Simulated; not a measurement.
## KNbO3 under changes of volume

One of the cells (12.976 Å³/atom); the others are scaled copies at fixed shape and fractional positions:

```
CELL_PARAMETERS angstrom
3.99600 0.00000 0.00000
0.00000 3.99600 0.00000
0.00000 0.00000 4.06300
ATOMIC_POSITIONS crystal
Nb 0.50000 0.50000 0.50000
K 0.00000 0.00000 0.01800
O 0.00000 0.50000 0.54000
O 0.50000 0.00000 0.54000
O 0.50000 0.50000 0.04400
```

Measurements of this composition are mostly on another form, of space group No. 38.

* Program: an electronic-structure code
* Functional: PBE
* Potentials or basis: all-electron LAPW, scalar-relativistic
* Cutoff: 456 eV (chosen from the basis error)
* Basis error allowed: 0.001 eV/atom
* k mesh: 7 × 7 × 7
* Occupations: fermi-dirac, width 0.05 eV
* Spin: no spin polarisation

```tsv
volume (Å³/atom)	energy over the lowest point (meV/atom)	pressure (GPa)	gap on the mesh (eV)	largest force (eV/Å)
12.197	?	?	?	?
12.457	26.08	11.6	1.76	0.737
12.716	10.93	7.2	1.72	0.417
12.976	2.47	3.3	1.67	0.166
13.235	0.00	-0.2	1.63	0.160
13.495	2.92	-3.3	1.59	0.421
13.754	10.67	-6.2	1.54	0.664
```

Question: What does the run at 12.197 Å³/atom give?

Answer: Energy over the lowest point 48.66 meV/atom; pressure 16.4 GPa; gap on the mesh 1.81 eV; largest force 1.079 eV/Å.

Worked out: A Birch-Murnaghan fit of order 3 (a polynomial in V^(-2/3)) to the other rows has its minimum at 13.22 Å³/atom with B0 = V·E''(V) = 170 GPa and B' = 4.5 at fixed shape and positions, which overstates the stiffness. It gives 48.76 meV/atom at 12.197 Å³/atom, against the run's 48.66, and -dE/dV = 16.5 GPa, against 16.4. A straight line through the other rows of the gap, of slope -2.21 eV per unit of ln V, extrapolates to 1.81 eV, against the run's 1.81.

Energies are extrapolated to zero smearing.

Caveats: an odd mesh through Γ misses points on the zone boundary, where band edges often lie; forces of over 1 eV/Å show positions far from the minimum, so gaps and moduli don't describe the material at rest (some runs). Spin-orbit coupling on Nb is left out.

Timing: 7 timed runs behind this (PBE single point; inputs of 5 atoms) took 22 to 29 s of wall time each (median 25 s), on 4 threads of Intel Xeon Platinum 8375C (Ice Lake). Launch command: `dft run input.yaml --threads 4 --pin off --max-ram 12288MiB --backend cpu --events-out ev --progress --plain --runs-dir out`. The hosts were shared, so the times are rough. The program was a development build.
